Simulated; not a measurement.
Method: DFT PBE, scalar-relativistic, plane waves, PAW. Settings: cutoff 420 eV, Γ-centred meshes no coarser than 0.19 Å⁻¹ for metals and 0.3 Å⁻¹ for insulators (2π included), Gaussian smearing.

Temperature and zero-point effects are left out. Larger cells and other orderings weren't all tried, so the list isn't exhaustive. The k mesh leaves about 4 meV/atom of noise in metals. No run is spin-polarised.

6 distinct structures were compared, and only named types are asked about.

(1) Which is lower for SnP3, the A15 or the ReO3 structure, and by how much?

(2) Which is lower for SnP3, the Cu3Au (L1_2) or the A15 structure, and by how much?

(3) Which is lower for SnP3, the Cu3Au (L1_2) or the ReO3 structure, and by how much?

Results:

(1) The A15 structure, by 783 meV/atom. It takes 18.2 Å³/atom against 34.1.

(2) The Cu3Au (L1_2) structure, by 43 meV/atom. It takes 18.2 Å³/atom against 18.2.

(3) The Cu3Au (L1_2) structure, by 826 meV/atom. It takes 18.2 Å³/atom against 34.1.

Time and hardware: 9 of the runs behind this (PBE cell relaxation; inputs of 2 to 8 atoms) took 8.3 s to 6 min of wall time each (median 37 s), on 1 to 4 threads of Arm Neoverse V1 or Intel Xeon 6975P-C (Granite Rapids), where recorded. Some hosts were shared with other jobs. The program was a development build.
